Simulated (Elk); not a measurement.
**Core levels of DyZn**

```yaml
crystal:
  lattice:
    - [3.56800, 0.00000, 0.00000]
    - [0.00000, 3.56800, 0.00000]
    - [0.00000, 0.00000, 3.54500]
  atoms:
    - { symbol: Dy, position: [0.00000, 0.00000, 0.00000] }
    - { symbol: Zn, position: [0.50000, 0.50000, 0.50000] }
```

Atom numbers follow the list: Dy1, Zn2.

Conventional cell: a = 3.568 Å, b = 3.568 Å, c = 3.545 Å, α = 90.00°, β = 90.00°, γ = 90.00°. Dy (atom 1) has 8 Zn at 3.08 Å and 2 Dy at 3.54 Å as nearest neighbours. Around Zn (atom 2) lie 8 Dy at 3.08 Å and 2 Zn at 3.54 Å.

The cell comes from COD entry 1524958, which wasn't checked; take it as a given geometry.

Semilocal functionals without a Hubbard term describe localised f shells poorly; where the shell is localised, the real material differs.

Runs of this kind can end on a higher state of the open shell or of the magnetic order, so this needn't be the ground state of the method.

These are results of DFT, PBE, all-electron APW+lo, Dirac cores, scalar-relativistic bands in Elk 11.2.3 with local patches, not measurements.

Numerical set-up: a Γ-centred 9×9×9 k mesh, Fermi–Dirac smearing of 0.0816 eV, R·Kmax = 8 on the mean sphere radius, lmax = 10, spin-polarised from start moments Dy1 up, ending with a cell moment of 4.68 μB; no run of a second program bears this one out, and levels, gaps and moments can depend on Elk's basis and start.

Levels are Kohn–Sham eigenvalues in eV below the Fermi level. Cores are solved by the Dirac equation on point nuclei, without Breit or QED terms; the bands are scalar-relativistic. These are initial-state values: measured binding energies are usually larger (except deep s levels of the heaviest atoms), while splittings and shifts carry over better.

Dy1 (sphere radius 2.80 bohr, 64.20 e inside): 1s 53601.8, 2s 8920.2, 2p1/2 8482.7, 2p3/2 7682.5, 3s 1985.05, 3p1/2 1794.41, 3p3/2 1628.22, 3d3/2 1300.90, 3d5/2 1264.62, 4s 391.76, 4p1/2 316.55, 4p3/2 279.33, 4d3/2 155.54, 4d5/2 148.79
Zn2 (sphere radius 2.40 bohr, 28.95 e inside): 1s 9520.3, 2s 1154.96, 2p1/2 1016.72, 2p3/2 992.85, 3s 126.04

Question: What are the spin–orbit splittings of the core shells of Zn2?

Answer: 2p 23.9 eV.

The Elk run behind this (2 atoms in its input) took 14 min (wall time) on one thread of Intel Xeon Platinum 8488C (Sapphire Rapids). Launch command: `OMP_NUM_THREADS=1 elk`. The host was shared, so the time is rough.
